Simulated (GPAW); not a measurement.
Crystal: MgB2.

```
CELL_PARAMETERS angstrom
3.08500 0.00000 0.00000
-1.54250 2.67169 0.00000
0.00000 0.00000 3.52300
ATOMIC_POSITIONS crystal
Mg 0.00000 0.00000 0.00000
B 0.66667 0.33333 0.50000
B 0.33333 0.66667 0.50000
```

| Quantity | Value |
| --- | --- |
| Program | GPAW 26.7.0 |
| Task | relaxation of cell and atoms |
| Functional | BLYP |
| Dispersion | D3 |
| Potentials or basis | PAW data sets generated in the run's folder for this functional |
| Cutoff | 800 eV |
| Basis | pw |
| k mesh | 7 × 7 × 5 |
| Occupations | fermi-dirac, width 0.05 eV |
| Spin | no spin polarisation |

At the start: pressure -7.0 GPa; volume 9.68 Å³/atom.

Where does the relaxation end?

Over 6 steps the energy falls by 10.0 meV/atom and the volume is 9.23 Å³/atom (-4.6 %); space group P6/mmm (No. 191, to 0.05 Å).

Step by step:
```csv
step,energy change (eV),largest force (eV/Å),pressure (GPa),volume (Å³)
1,0.0000,0.0000,-6.98,29.04
2,-0.0071,0.0000,-6.19,28.86
3,-0.0296,0.0000,0.19,27.63
4,-0.0298,0.0000,-0.11,27.68
5,-0.0299,0.0000,-0.26,27.70
6,-0.0301,0.0000,-0.35,27.69
```

Final structure:
```
Mg B
1.0
     3.03602    0.00000    0.00000
    -1.51801    2.62927    0.00000
     0.00000    0.00000    3.46936
Mg B
1 2
Direct
  0.00000 0.00000 0.00000
  0.66667 0.33333 0.50000
  0.33333 0.66667 0.50000
```

Caveat: the real-space grid changes only in steps as the cell moves; pairwise dispersion overbinds metals, which lowers pressure and volume.

Timing: the BLYP+D3 cell relaxation behind this (3 atoms in its input) needed 33 s of wall time on one thread of Arm Neoverse V2. The host was shared with other jobs.
